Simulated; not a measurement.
Deforming LaP

```xyz
2
Lattice="0.0000 3.0125 3.0125 3.0125 0.0000 3.0125 3.0125 3.0125 0.0000" Properties=species:S:1:pos:R:3 pbc="T T T"
La    0.0000    0.0000    0.0000
P     3.0125    3.0125    3.0125
```

Atoms are numbered in the order listed.

The cell is COD entry 1538844, as deposited and not checked against the literature; nothing was relaxed.

Spin–orbit coupling is left out, though it moves levels of the heavy atoms by tenths of an eV or more.

All numbers below come from an electronic-structure code, DFT, PBE, all-electron LAPW, scalar-relativistic.

Sampling and basis: a Γ-centred 10×10×10 k mesh, Fermi–Dirac smearing of 0.03 eV, basis error target 1 meV/atom, no spin polarisation.

The unchanged cell is at 1.05 GPa.

In a metal, stresses and small energies carry noise from the k mesh.

x, y and z are the Cartesian axes of the cell as listed; fractional coordinates follow a strain, and an engineering shear is twice the off-diagonal strain component.

**Question.** With this change (z strained by +3 % at fixed volume), what becomes of the energy and stress?

**Answer.** Energy change +15 meV/atom; stress change (xx, yy, zz, yz, xz, xy) 2.31, 2.31, -3.63, 0.00, 0.00, 0.00 GPa, compression positive.

With xy engineering shear strain of -4 %: energy change +5 meV/atom; stress change (xx, yy, zz, yz, xz, xy) -0.01, -0.01, -0.04, 0.00, 0.00, 1.32 GPa, compression positive.

**Question.** With this change (atom 2 (P) moved by (0.0000, 0.0000, 0.0800) Å), what becomes of the energy and stress and forces?

**Answer.** Energy change +4 meV/atom; stress change (xx, yy, zz, yz, xz, xy) -0.10, -0.10, 0.45, 0.00, 0.00, 0.00 GPa, compression positive; change of the force on P2 (0.000, 0.000, -0.205) eV/Å.

**Question.** What force constant does this one finite step give for P2 along its displacement (all its periodic images move with it)?

**Answer.** k = −ΔF·u/|u|² = 2.56 eV/Å², so the force pulls the atom back.

Cost: 4 timed runs behind this (inputs of 2 atoms) needed 5.9 to 19 s of wall time each, on one thread of AMD EPYC 9R45 (Zen 5) or Arm Neoverse V1. Launch command: `dft run input.yaml --threads 1 --pin off --max-ram 2048MiB --backend cpu --events-out ev --progress --plain --runs-dir out`. The hosts were shared, and the program was a development build.
